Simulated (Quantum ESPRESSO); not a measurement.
The system is ZrCu.

```
CELL_PARAMETERS angstrom
3.25266 0.00000 0.00000
0.00000 3.25266 0.00000
0.00000 0.00000 3.25266
ATOMIC_POSITIONS crystal
Zr 0.50000 0.50000 0.50000
Cu 0.00000 0.00000 0.00000
```

The cell comes from a database or a generator and needn't be the stable form of this composition.

| Quantity | Value |
| --- | --- |
| Program | Quantum ESPRESSO 7.5 |
| Task | single point |
| Functional | PBE |
| Potentials or basis | SSSP 1.3 efficiency PBE |
| Cutoff | 748 eV |
| Density cutoff | 5987 eV |
| k mesh | 8 × 8 × 8 |
| Occupations | fermi-dirac, width 0.05 eV |
| Spin | no spin polarisation |

On this cell: pressure 1.9 GPa; largest force zero by symmetry; band gap on the k mesh none (metal or under the smearing width).

The same run follows on a disturbed copy (atoms moved at random, drawn with an rms of 0.05 Å):

```
Zr Cu
1.0
     3.25266    0.00000    0.00000
     0.00000    3.25266    0.00000
     0.00000    0.00000    3.25266
Zr Cu
1 1
Cartesian
  1.6169 1.5903 1.6041
  -0.0568 0.0018 0.0134
```

Task: What changes?

Result: The energy (extrapolated to zero smearing) moves by +4.2 meV/atom; pressure 2.1 GPa; largest force 0.242 eV/Å; band gap on the k mesh none (metal or under the smearing width).

Forces in eV/Å, atoms in the order of the input:
```
Zr  -0.163  0.130  0.123
Cu   0.163 -0.130 -0.123
```

Stress tensor (GPa, compression positive):
```
 2.05 -0.09 -0.09
-0.09  2.06  0.07
-0.09  0.07  2.07
```

Of two timed runs behind this (PBE single point; inputs of 2 atoms), the shorter took 32 s of wall time and the longer 2.1 min, on one thread of Arm Neoverse V1. Launch command of the longer: `OMP_NUM_THREADS=1 pw.x -in pw.in > pw.out`. The hosts were shared, so the times are rough.
